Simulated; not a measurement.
MgSe (F-43m) from a database of computed structures, relaxed with r2SCAN in a PAW code: the symmetry is F-43m (No. 216, cubic); a = 5.947 Å in the conventional setting, 26.29 Å³ an atom. Mg has 4 Se at 2.58 Å; Se has 4 Mg at 2.58 Å. The cell was then strained (x, y and z are the cube axes), with the atoms relaxed again; stress is positive in compression. Calculated for a static, non-magnetic cell.

- Uniaxial +1.87 % along x, other directions held: r2SCAN's stress changes by -1.16 GPa along the strain and -0.76 GPa across it.
- Epitaxial strain of -1.67 % in the (001) plane: the free normal strain is +2.21 % and the in-plane stress changes by +0.85 GPa.

Problem. Estimate C₁₁, C₁₂ and the bulk modulus from the uniaxial step.

Solution. With compression positive, C₁₁ ≈ −Δσ∥/ε = (+1.16)/(+0.0187) = 62 GPa and C₁₂ ≈ (+0.76)/(+0.0187) = 41 GPa; B = (C₁₁ + 2C₁₂)/3 = 48 GPa. A one-sided step carries third-order terms: it reads low by some per cent.

Problem. What do the film's normal strain and stress say about the elastic constants?

Solution. ε⊥/ε∥ = (+0.0221)/(-0.0167) = -1.32, which linear elasticity sets to −2C₁₂/C₁₁ = -1.31 from the uniaxial step. The biaxial modulus is M = −Δσ/ε∥ = 51 GPa (C₁₁ + C₁₂ − 2C₁₂²/C₁₁ = 49 GPa).

Problem. How much elastic energy does the film store, with 26.29 Å³ an atom?

Solution. u = M ε∥² = −Δσ ε∥ = -0.85 × (-0.0167) = 0.0142 GPa, and 1 GPa Å³ is 6.2415 meV: 2.33 meV an atom. The total energies of the two runs differ by 2.27 meV an atom.

Cost: 3 timed runs behind this (r2SCAN single point; inputs of 2 atoms) took 1.9 to 3.2 s of wall time each, on 4 threads of Arm Neoverse V2. Launch command: `dft run input.yaml --threads 4 --pin off --max-ram 4608MiB --backend cpu --events-out ev --progress --plain --runs-dir out`. The hosts were shared, and the program was a development build.
